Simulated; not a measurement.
## TiO2: ideal shear of a crystal plane

Level of theory: DFT r2SCAN, scalar-relativistic, plane waves, PAW. Cutoff 500 eV, Γ-centred 6×6×3 k-points, Gaussian smearing of 0.05 eV. No spin polarisation. Energies are free energies at this smearing, counted from the undisturbed cell; pressure is positive in compression.

Reference structure (relaxed at this level):

```yaml
crystal:
  lattice:
    - [-3.77794, 0.00000, 0.00000]
    - [0.00000, -3.77794, 0.00000]
    - [0.00000, 0.00000, 9.58280]
  atoms:
    - { symbol: Ti, position: [0.00000, 0.00000, 0.87500] }
    - { symbol: Ti, position: [0.50000, 0.50000, 0.37500] }
    - { symbol: Ti, position: [0.50000, 0.00000, 0.62500] }
    - { symbol: Ti, position: [0.00000, 0.50000, 0.12500] }
    - { symbol: O, position: [0.50000, 0.50000, 0.58230] }
    - { symbol: O, position: [0.00000, 0.00000, 0.08230] }
    - { symbol: O, position: [0.50000, 0.00000, 0.83230] }
    - { symbol: O, position: [0.00000, 0.50000, 0.33230] }
    - { symbol: O, position: [0.50000, 0.00000, 0.41770] }
    - { symbol: O, position: [0.00000, 0.50000, 0.91770] }
    - { symbol: O, position: [0.00000, 0.00000, 0.66770] }
    - { symbol: O, position: [0.50000, 0.50000, 0.16770] }
```

The cut lies on the cell's a–b face, a (0 0 1) plane (indices in the standard cell, whose axes needn't be the Cartesian ones shown) of area 14.27 Å², between layers 1.58 Å apart. Vector c is tilted by f times 1·a + 0·b (length 3.778 Å) with the atoms' Cartesian places fixed: one unrelaxed fault a cell. The traction is dγ/du, the slope of γ against the slip u in Å. Some rows repeat others by symmetry and weren't run.

```csv
f,γ (mJ/m²),traction (GPa)
0.0000,0,0.0
0.1000,88,5.1
0.2000,430,13.2
0.3000,1045,18.2
0.4000,1678,13.5
0.5000,1950,0.0
0.6000,1678,-13.5
0.7000,1045,-18.2
0.8000,430,-13.2
0.9000,88,-5.1
```

**Question.** Read off the first barrier and the stress needed to climb it, and compare with Frenkel's sinusoid.

**Answer.** The first sampled maximum lies at f = 0.500, a slip of 1.89 Å, with γ ≈ 1950 mJ/m², which stands in for the unstable fault energy γ_us, and the steepest sampled slope before it is 18.2 GPa. A sinusoid γ = γ_us sin²(πu/λ) with its maximum there has λ = 3.78 Å and a largest slope πγ_us/λ = 16.2 GPa (1 mJ/m² per Å = 0.01 GPa).

**Question.** Is there a metastable fault on this line?

**Answer.** Apart from points where γ returns to about zero, no local minimum shows among the samples, so at this sampling the line offers no fault for a dislocation to split on; a fault can still lie off the line.

The cut is rigid; relaxing the faces lowers these energies and usually the stresses.

Cost: 6 runs of about 2.2 core-minutes in all, on Intel Xeon 6975P-C (Granite Rapids) (shared hosts).